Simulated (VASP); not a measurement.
# Fe3Si (Fm-3m) in VASP: notebook

One crystal, Fe3Si, is run at these levels: PBEsol; tasks: relaxation of cell and atoms.

Everything below comes from runs of VASP 6.6.1. Logs are shortened: lines on timing, memory, paths and dates and some standing lists are left out, and cuts for length are marked.

## 1. Starting point

It takes space group Fm-3m (No. 225, cubic). The conventional cell has a = 5.655 Å, b = 5.655 Å, c = 5.655 Å, α = 90.00°, β = 90.00°, γ = 90.00°. Fe (site symmetry m-3m) has 8 Fe at 2.45 Å as nearest neighbours. Around Fe (site symmetry -43m) lie 4 Fe at 2.45 Å and 4 Si at 2.45 Å. Si (site symmetry m-3m) has 8 Fe at 2.45 Å as nearest neighbours.

## 2. Relaxation of cell and atoms, PBEsol, collinear spin, ferromagnetic start

Input file INCAR:

```
PREC     = Accurate       # precision mode
ENCUT    = 520            # plane-wave cutoff, eV
EDIFF    = 1E-7           # SCF threshold, eV
ISMEAR   = 0              # smearing method
SIGMA    = 1.0            # smearing width, eV
LREAL    = False          # projectors in reciprocal space
LASPH    = True           # aspherical terms in the spheres
NELM     = 100            # most SCF steps
ALGO     = Normal         # electronic algorithm
ISIF     = 3              # what is computed and relaxed
LWAVE    = False          # write WAVECAR
LCHARG   = False          # write CHGCAR
ISPIN    = 2              # spin polarisation
MAGMOM   = 2.5 2.5 2.5 0  # initial moments
LORBIT   = 11             # projections on sites
LMAXMIX  = 4              # l up to which the mixer works
GGA      = PS             # functional
IBRION   = 2              # ionic algorithm
NSW      = 80             # ionic steps
EDIFFG   = -0.002         # ionic threshold
```

Input file KPOINTS:

```
Automatic mesh
0
Gamma
  14 14 14
```

Input file POSCAR:

```
Fe3Si
1.0
    0.0000000000      2.8275000000      2.8275000000
    2.8275000000      0.0000000000      2.8275000000
    2.8275000000      2.8275000000      0.0000000000
Fe Si
3 1
Direct
    0.5000000000      0.5000000000      0.5000000000
    0.2500000000      0.2500000000      0.2500000000
    0.7500000000      0.7500000000      0.7500000000
    0.0000000000      0.0000000000      0.0000000000
```

Potentials or basis: VASP PAW PBE potentials, release 64 (Fe, Si).

Started as:

```bash
> cat potpaw_PBE.64/Fe/POTCAR potpaw_PBE.64/Si/POTCAR > POTCAR
> mpirun -np 1 vasp_std > vasp.out
```

OUTCAR:

```text
PREC = Accurate
   ENCUT = 520
   EDIFF = 1E-7
   ISMEAR = 0
   LREAL = False
   LASPH = True
   NELM = 100
   ISIF = 3
   ISPIN = 2
   LORBIT = 11
   GGA = PS
   IBRION = 2
   NSW = 80
   EDIFFG = -0.002

 ion  position               nearest neighbor table
   1  0.500  0.500  0.500-   2 2.45   2 2.45   2 2.45   2 2.45   3 2.45   3 2.45   3 2.45   3 2.45
                             4 2.83   4 2.83   4 2.83   4 2.83   4 2.83   4 2.83
   2  0.250  0.250  0.250-   4 2.45   4 2.45   4 2.45   1 2.45   4 2.45   1 2.45   1 2.45   1 2.45
                             3 2.83   3 2.83   3 2.83   3 2.83   3 2.83   3 2.83
   3  0.750  0.750  0.750-   1 2.45   1 2.45   1 2.45   1 2.45   4 2.45   4 2.45   4 2.45   4 2.45
                             2 2.83   2 2.83   2 2.83   2 2.83   2 2.83   2 2.83
   4  0.000  0.000  0.000-   3 2.45   3 2.45   3 2.45   2 2.45   3 2.45   2 2.45   2 2.45   2 2.45
                             1 2.83   1 2.83   1 2.83   1 2.83   1 2.83   1 2.83

  LATTYP: Found a face centered cubic cell.
 ALAT       =     5.6550000000

  Lattice vectors:

 A1 = (   0.0000000000,   2.8275000000,   2.8275000000)
 A2 = (   2.8275000000,   0.0000000000,   2.8275000000)
 A3 = (   2.8275000000,   2.8275000000,   0.0000000000)

Analysis of symmetry for initial positions (statically):
=====================================================================
 Subroutine PRICEL returns:
 Original cell was already a primitive cell.

 Routine SETGRP: Setting up the symmetry group for a
 face centered cubic supercell.

 Subroutine GETGRP returns: Found 48 space group operations
 (whereof 48 operations were pure point group operations)
 out of a pool of 48 trial point group operations.

The static configuration has the point symmetry O_h .

Analysis of symmetry for dynamics (positions and initial velocities):
=====================================================================
 Subroutine PRICEL returns:
 Original cell was already a primitive cell.

 Routine SETGRP: Setting up the symmetry group for a
 face centered cubic supercell.

 Subroutine GETGRP returns: Found 48 space group operations
 (whereof 48 operations were pure point group operations)
 out of a pool of 48 trial point group operations.

The dynamic configuration has the point symmetry O_h .

Analysis of structural, dynamic, and magnetic symmetry:
=====================================================================
 Subroutine PRICEL returns:
 Original cell was already a primitive cell.

 Routine SETGRP: Setting up the symmetry group for a
 face centered cubic supercell.

 Subroutine GETGRP returns: Found 48 space group operations
 (whereof 48 operations were pure point group operations)
 out of a pool of 48 trial point group operations.

The overall configuration has the point symmetry O_h .

 Subroutine INISYM returns: Found 48 space group operations
 (whereof 48 operations are pure point group operations),
 and found     1 'primitive' translations

----------------------------------------------------------------------------------------

                                     Primitive cell

  volume of cell :      45.2103

  direct lattice vectors                    reciprocal lattice vectors
     0.000000000  2.827500000  2.827500000    -0.176834660  0.176834660  0.176834660
     2.827500000  0.000000000  2.827500000     0.176834660 -0.176834660  0.176834660
     2.827500000  2.827500000  0.000000000     0.176834660  0.176834660 -0.176834660

  length of vectors
     3.998688848  3.998688848  3.998688848     0.306286615  0.306286615  0.306286615

  position of ions in fractional coordinates (direct lattice)
     0.500000000  0.500000000  0.500000000
     0.250000000  0.250000000  0.250000000
     0.750000000  0.750000000  0.750000000
     0.000000000  0.000000000  0.000000000

  ion indices of the primitive-cell ions
   primitive index   ion index
                 1           1
                 2           2
                 3           3
                 4           4

----------------------------------------------------------------------------------------

 KPOINTS: Automatic mesh

Automatic generation of k-mesh.
 Grid dimensions read from file:
 generate k-points for:   14   14   14

 Generating k-lattice:

  Cartesian coordinates                     Fractional coordinates (reciprocal lattice)
    -0.012631047  0.012631047  0.012631047     0.071428571  0.000000000  0.000000000
     0.012631047 -0.012631047  0.012631047     0.000000000  0.071428571  0.000000000
     0.012631047  0.012631047 -0.012631047     0.000000000  0.000000000  0.071428571

  Length of vectors
     0.021877615  0.021877615  0.021877615

  Shift w.r.t. Gamma in fractional coordinates (k-lattice)
     0.000000000  0.000000000  0.000000000

 Subroutine IBZKPT returns following result:
 ===========================================

 Found    104 irreducible k-points:

 Following reciprocal coordinates:
            Coordinates               Weight
  0.000000  0.000000  0.000000      1.000000
  0.071429  0.000000  0.000000      8.000000
  0.142857  0.000000  0.000000      8.000000
  0.214286  0.000000  0.000000      8.000000
  0.285714  0.000000  0.000000      8.000000
  0.357143  0.000000  0.000000      8.000000
[... 16 lines left out ...]
  0.214286  0.142857  0.000000     24.000000
  0.285714  0.142857  0.000000     24.000000
 [... further k-points ...]
   k-points           NKPTS =    104   k-points in BZ     NKDIM =    104   number of bands    NBANDS=     22
   number of dos      NEDOS =    301   number of ions     NIONS =      4
   total plane-waves  NPLWV =  27000
   dimension x,y,z NGX =    30 NGY =   30 NGZ =   30
   dimension x,y,z NGXF=    60 NGYF=   60 NGZF=   60
   ions per type =               3   1
   NGX,Y,Z   is equivalent  to a cutoff of  12.47, 12.47, 12.47 a.u.
   NGXF,Y,Z  is equivalent  to a cutoff of  24.95, 24.95, 24.95 a.u.
 SYSTEM =  unknown system
   PREC   = accura    normal or accurate (medium, high low for compatibility)
   ISTART =      0    job   : 0-new  1-cont  2-samecut
   ICHARG =      2    charge: 1-file 2-atom 10-const
   ISPIN  =      2    spin polarized calculation?
   LNONCOLLINEAR =      F non collinear calculations
   LSORBIT =      F    spin-orbit coupling
   LASPH  =      T    aspherical Exc in radial PAW
   ENCUT  =  520.0 eV  38.22 Ry    6.18 a.u.   7.43  7.43  7.43*2*pi/ulx,y,z
   NELM   =    100;   NELMIN=  2; NELMDL= -5     # of ELM steps
   EDIFF  = 0.1E-06   stopping-criterion for ELM
   LREAL  =      F    real-space projection
   EDIFFG = -.2E-02   stopping-criterion for IOM
   NSW    =     80    number of steps for IOM
   IBRION =      2    ionic relax: 0-MD 1-quasi-New 2-CG
   NFREE  =      1    steps in history (QN), initial steepest desc. (CG)
   ISIF   =      3    stress and relaxation
   ISYM   =      2    0-nonsym 1-usesym 2-fastsym
   POTIM  = 0.5000    time-step for ionic-motion
   TEBEG  =    0.0;   TEEND  =   0.0 temperature during run
   PSTRESS=    0.0 pullay stress
   NELECT =      28.0000    total number of electrons
   NUPDOWN=      -1.0000    fix difference up-down
   EMIN   =  10.00;   EMAX   =-10.00  energy-range for DOS
   EFERMI =   0.00;   METHOD = LEGACY
   ISMEAR =     0;   SIGMA  =   1.00  broadening in eV -4-tet -1-fermi 0-gaus
   EFERMI_NEDOS =   21; number of points for ismear=-14 and -15
   IALGO  =     38    algorithm
   IMIX   =      4    mixing-type and parameters
     AMIX     =   0.40;   BMIX     =  1.00
     AMIX_MAG =   1.60;   BMIX_MAG =  1.00
  volume/ion in A,a.u.               =      11.30        76.27
  Fermi-wavevector in a.u.,A,eV,Ry     =   1.395452  2.637022 26.494438  1.947286
  Thomas-Fermi vector in A             =   2.518902
   LORBIT       =     11    0 simple, 1 ext, 2 COOP (PROOUT), +10 PAW based schemes
   GGA     = PS    functional components
   LHFCALC =     F    Hartree Fock is set to
   AEXX    =    0.0000 exact exchange contribution
   IVDW    =     0    specifies the selected vdW correction
   LEPSILON=     F    determine dielectric tensor
   LRPA    =     F    only Hartree local field effects (RPA)
 conjugate gradient relaxation of ions
 spin polarized calculation
 Gauss-broadening in eV      SIGMA  =   1.00
  energy-cutoff  :      520.00
  volume of cell :       45.21
 maximum number of plane-waves:      1243
 NGX is ok and might be reduce to    30
   NGX = 15   NGY = 15   NGZ = 15

--------------------------------------- Ionic step        1  -------------------------------------------

 number of electron      27.9999996 magnetization       3.6228710

 Free energy of the ion-electron system (eV)
  ---------------------------------------------------
  ext. energy  EPLUGINS =         0.00000000
  ---------------------------------------------------
  free energy    TOTEN  =       -34.94220387 eV

  energy without entropy =      -32.53642177  energy(sigma->0) =      -33.73931282

------------------------ aborting loop because EDIFF is reached ----------------------------------------

  FORCE on cell =-STRESS in cart. coord.  units (eV):
  Direction    XX          YY          ZZ          XY          YZ          ZX
  --------------------------------------------------------------------------------------
  -------------------------------------------------------------------------------------
  Total       -3.6542508     -3.6542508     -3.6542508      0.0000000     -0.0000000      0.0000000
  in kB     -129.5003944   -129.5003944   -129.5003944      0.0000000     -0.0000000      0.0000000
  external PRESSURE =    -129.5003944 kB  Pullay stress =       0.0000000 kB
[... 175 lines left out ...]
  energy  without entropy=      -32.6927684793  energy(sigma->0) =      -33.87988994

--------------------------------------- Ionic step        6  -------------------------------------------

 number of electron      27.9999996 magnetization       3.0047693

 Free energy of the ion-electron system (eV)
  ---------------------------------------------------
  ext. energy  EPLUGINS =         0.00000000
  ---------------------------------------------------
  free energy    TOTEN  =       -35.06702657 eV

  energy without entropy =      -32.69345139  energy(sigma->0) =      -33.88023898

 E-fermi :   8.5649     XC(G=0): -13.4050

 val. band max:        8.5620428101   @ k =   0.0000   0.0000   0.0000
 cond. band min:       8.5657684412   @ k =  -0.1429   0.1429   0.0000
 fundamental gap:      0.0037256311
 Fermi energy:         8.5648566838

 spin component 1

 k-point     1 :       0.0000    0.0000    0.0000
  band No.  band energies     occupation
      1      -3.3640      1.00000
      2       3.9471      1.00000
      3       3.9471      1.00000
      4       4.0487      1.00000
      5       4.0487      1.00000
      6       4.0487      1.00000
[... 589 lines left out ...]
     21      14.8431      0.00000
     22      14.9650      0.00000

 [... further k-points ...]

 spin component 2

 k-point     1 :       0.0000    0.0000    0.0000
  band No.  band energies     occupation
      1      -3.3044      1.00000
      2       4.3218      1.00000
      3       4.3218      1.00000
      4       4.3218      1.00000
      5       4.8155      1.00000
      6       4.8156      1.00000
[... 622 lines left out ...]
  FREE ENERGIE OF THE ION-ELECTRON SYSTEM (eV)
  ---------------------------------------------------
  free  energy   TOTEN  =       -35.0670265733 eV

  energy  without entropy=      -32.6934513852  energy(sigma->0) =      -33.88023898

 reached required accuracy - stopping structural energy minimisation

 total charge

# of ion       s       p       d       tot
------------------------------------------
    1        0.499   0.604   6.332   7.435
    2        0.465   0.623   6.492   7.579
    3        0.465   0.623   6.492   7.579
    4        0.717   0.913   0.000   1.630
--------------------------------------------------
tot          2.145   2.763  19.316  24.224

 magnetization (x)

# of ion       s       p       d       tot
------------------------------------------
    1        0.002  -0.001   1.794   1.795
    2       -0.004  -0.014   0.620   0.602
    3       -0.004  -0.014   0.620   0.602
    4        0.006  -0.015   0.000  -0.010
--------------------------------------------------
tot         -0.001  -0.044   3.034   2.989
```

Wall time 17 min (1 thread of Intel Xeon Platinum 8259CL at 2.50GHz (Skylake/Cascade Lake), shared host); peak memory 0.3 GiB.

What came out:

- Free energy: -35.0670 eV
- Relaxed volume: 10.58 Å³/atom
- Relaxed cell: a = 3.912 Å, b = 3.912 Å, c = 3.912 Å, α = 60.00°, β = 60.00°, γ = 60.00°
- Space group after relaxing (to 0.05 Å): Fm-3m (No. 225)
- Energy gained by relaxing: 31.2 meV/atom
- Ionic steps: 6
- Pressure after relaxing: 0.0 GPa
- Band gap on the k mesh: none (metal or under the smearing width)
- Net moment: 3.00 μB per cell
- Site moments: Fe +1.79, +0.60; Si -0.01 μB
- Valence electrons inside the program's atomic spheres: Fe 7.43, 7.58; Si 1.63

The path:
```csv
step,energy change (eV),largest force (eV/Å),pressure (GPa),volume (Å³)
1,0.0000,0.0000,-12.95,45.21
2,0.0342,0.0000,19.26,39.49
3,-0.1248,0.0000,-0.18,42.36
4,-0.1248,0.0000,0.14,42.31
5,-0.1248,0.0000,-0.17,42.36
6,-0.1248,0.0000,0.02,42.33
```

Final structure:
```
Fe Si
1.0
     0.00000    2.76611    2.76611
     2.76611    0.00000    2.76611
     2.76611    2.76611    0.00000
Fe Si
3 1
Direct
  0.50000 0.50000 0.50000
  0.25000 0.25000 0.25000
  0.75000 0.75000 0.75000
  0.00000 0.00000 0.00000
```

Caveat: the PAW data sets were made with another functional, which shifts forces and pressure a little.

[end of part 1 of 2]
